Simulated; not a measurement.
CsI:

```
Cs I
1.0
     4.56670    0.00000    0.00000
     0.00000    4.56670    0.00000
     0.00000    0.00000    4.56670
Cs I
1 1
Direct
  0.00000 0.00000 0.00000
  0.50000 0.50000 0.50000
```

| Property | Result |
| --- | --- |
| Program | unnamed code |
| Task | relaxation of cell and atoms |
| Functional | PBEsol |
| Potentials or basis | all-electron LAPW, scalar-relativistic |
| Basis error allowed | 0.001 eV/atom |
| k mesh | 6 × 6 × 6 |
| Occupations | fermi-dirac, width 0.05 eV |
| Spin | no spin polarisation |

At the start: volume 47.62 Å³/atom.

Q: How do energy, volume and symmetry change on relaxing?

A: Over 4 steps the energy falls by 2.7 meV/atom and the volume is 45.68 Å³/atom (-4.1 %); space group Pm-3m (No. 221, to 0.05 Å).

Step by step:
```
step  energy change (eV)  largest force (eV/Å)  volume (Å³)
   1              0.0000                0.0000        95.24
   2             -0.0029                0.0000        94.03
   3             -0.0053                0.0000        91.37
   4             -0.0053                0.0000        91.37
```

Final structure:
```
Cs I
1.0
     4.50395    0.00000    0.00000
     0.00000    4.50395    0.00000
     0.00000    0.00000    4.50395
Cs I
1 1
Direct
  0.00000 0.00000 0.00000
  0.50000 0.50000 0.50000
```

Timing: the PBEsol cell relaxation behind this (2 atoms in its input) took 27 s on one thread of Intel Xeon at 2.5 GHz (Skylake/Cascade Lake), with a peak memory of 0.29 GiB. The command was `dft run input.yaml --threads 1 --pin off --max-ram 3072MiB --backend cpu --events-out ev --progress --plain --runs-dir out`. The host was shared, and the program was a development build.
